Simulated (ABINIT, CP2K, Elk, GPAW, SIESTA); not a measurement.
**Cost and result for the equilibrium volume of YSb**

```
Sb Y
1.0
     0.00000    3.09500    3.09500
     3.09500    0.00000    3.09500
     3.09500    3.09500    0.00000
Sb Y
1 1
Cartesian
  0.0000 0.0000 0.0000
  3.0950 3.0950 3.0950
```

```tsv
rung	level	program and potentials	cutoff (eV)	k mesh	smearing	task	core time	chip	equilibrium volume (Å³/atom)	miss	notes
GGA	PBEsol	GPAW, PAW data sets generated for this functional	600	8 × 8 × 8	fermi-dirac 0.05	equation of state	2.3 min	Arm Neoverse V2	28.54	-2.5 %	-
GGA	PBEsol	ABINIT, PseudoDojo NC SR PBEsol v0.4.1 standard	1088	6 × 6 × 6	fermi-dirac 0.05	relaxation of cell and atoms	-	Arm Neoverse V1	28.63	-2.2 %	-
GGA	PBEsol	SIESTA, files PseudoDojo sr-pbesol-0.4.1-standard, DZP (energy shift 0.003 Ry; two zetas on semicore shells)	-	8 × 8 × 8	fermi-dirac 0.05	equation of state	-	Intel Xeon Platinum 8488C Sapphire Rapids	28.66	-2.1 %	atomic basis
LDA	LDA	ABINIT, PseudoDojo NC SR LDA v0.4.1 standard	1143	6 × 6 × 6	fermi-dirac 0.05	relaxation of cell and atoms	-	Intel Xeon Platinum 8259CL Skylake/Cascade Lake	27.82	-4.9 %	-
GGA	PBEsol	Elk, all-electron APW+lo, large basis	-	8 × 8 × 8	fermi-dirac 0.05	equation of state	-	Intel Xeon Platinum 8375C Ice Lake	(a)	?	-
meta-GGA	r2SCAN	CP2K, POTENTIAL_UZH Sb GTH-SCAN-q5, Y GTH-SCAN-q11; TZVP-MOLOPT-SCAN-GTH basis	-	8 × 8 × 8	fermi-dirac 0.05	equation of state	-	AMD EPYC 9R45 Zen 5	29.69	+1.5 %	atomic basis
```

Times are single runs on shared hosts, so they are rough; meshes, cutoffs and the tasks' sizes weigh on the time. All rows: no spin polarisation. Smearing widths are in eV. For a metal such meshes aren't converged. Meshes differ between rows, which moves values too. Meshes are those of the run's cell of 2 atoms unless a note names another. Relaxations start from the cell shown or near it and stop with a little pressure left. The cell shown, of 29.65 Å³ an atom, is the runs' start and not the measured value. Misses use the values as printed. Runs on faulty files, with rough fits or with known faults for this quantity aren't shown. PBE isn't shown for this crystal. No row holds spin-orbit coupling.

Measured: 29.26 Å³/atom (arxiv:1604.05912). The runs are for a static lattice.

Task: Estimate the value left out from the other rows.

Result: (a) 28.64 Å³/atom, miss -2.1 %.
